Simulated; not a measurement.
A surface is cut from this relaxed crystal of IrW:

```cif
data_structure
_symmetry_space_group_name_H-M 'Pmma'
_symmetry_Int_Tables_number 51
_cell_length_a 4.4851
_cell_length_b 2.7820
_cell_length_c 4.8549
_cell_angle_alpha 90.000
_cell_angle_beta 90.000
_cell_angle_gamma 90.000
_cell_volume 60.58
loop_
_atom_site_label
_atom_site_type_symbol
_atom_site_symmetry_multiplicity
_atom_site_Wyckoff_symbol
_atom_site_fract_x
_atom_site_fract_y
_atom_site_fract_z
_atom_site_occupancy
Ir1 Ir 2 f 0.25000 0.50000 0.67641 1
W1 W 2 e 0.25000 0.00000 0.17212 1
```

Miller indices refer to the conventional cell of Pmma (No. 51), a = 4.485 Å, b = 2.782 Å, c = 4.855 Å, α = 90.00°, β = 90.00°, γ = 90.00°.

The (001) slab of 12 planes, 12.9 Å thick with 15 Å of vacuum as cut; outer planes Ir (top) and Ir (bottom).

Level of theory: DFT PBE, scalar-relativistic, plane waves, PAW. Settings: cutoff 420 eV, Γ-centred mesh 12×8×1 on the computed 12-atom cell, Gaussian smearing of 0.10 eV; no spin polarisation. A dipole correction removes the field between periodic images along c.

Results for the relaxed slab:

For the relaxed slab, the surface energy (mean of both faces) is 2.48 J/m². The work function is 5.08 eV.

Relaxation lowers the energy by 0.069 J/m² a face; the largest move is 0.095 Å.

```tsv
plane (bottom to top)	atoms	spacing to next, bulk (Å)	relaxed (Å)	change (%)
1	Ir	0.735	0.644	-12.4
2	W	1.671	1.664	-0.4
3	W	0.735	0.720	-2.1
4	Ir	1.713	1.725	+0.7
5	Ir	0.735	0.748	+1.7
6	W	1.671	1.660	-0.7
7	W	0.735	0.748	+1.7
8	Ir	1.713	1.725	+0.7
9	Ir	0.735	0.720	-2.1
10	W	1.671	1.664	-0.4
11	W	0.735	0.644	-12.4
12	Ir
```

Slabs this thin can still miss converged surface energies by a few hundredths of a J/m² and work functions by about a tenth of an eV. Other terminations of this plane can be more stable.

Spin-orbit coupling is left out, which matters for the bands of heavy elements.

Worked out: the slab's 12 atoms lie 3.857 eV above the same atoms in the bulk. Shared over two faces of 12.48 Å² this is 154.6 meV/Å², and 1 eV/Å² is 16.02 J/m², which gives 2.48 J/m².

Relaxation is concentrated at the outer Ir–W pair, whose spacing shrinks by 12.4 %, while no deeper spacing changes by more than 2.1 %. The percentage looks dramatic partly because these planes are only 0.735 Å apart in the bulk; the largest displacement is 0.095 Å. Surface Ir has lost neighbours, so its remaining d-bonds to the atoms below strengthen, and electron density smoothing over the corrugated surface pulls it inward as well. The decay isn't monotonic, since the second spacing barely responds and the third contracts more. Relaxation recovers only 0.069 J/m² of a surface energy of 2.48 J/m², so the cost is mainly that of cutting strong metallic d-bonds.

The work function of 5.08 eV lies between the values typical of elemental W and Ir, as expected for an alloy ending in Ir. Electron transfer from W to the more electronegative Ir probably helps to keep it high through an outward-pointing negative surface layer. With one atom per plane, the cell can't reveal a reconstruction with a longer in-plane period.

Wall times, where recorded: PBE single point (2 runs, 4 to 12 atoms), 2.6 to 49 s each; PBE cell relaxation (4 atoms), 40 s; PBE relaxation (12 atoms), 4 min. They ran on 4 threads of Arm Neoverse V2. Launch command: `dft run input.yaml --threads 4 --pin off --max-ram 10240MiB --backend cpu --events-out ev --progress --plain --runs-dir out`. Each time covers all that its run computed. The hosts were shared with other jobs. The program was a development build.
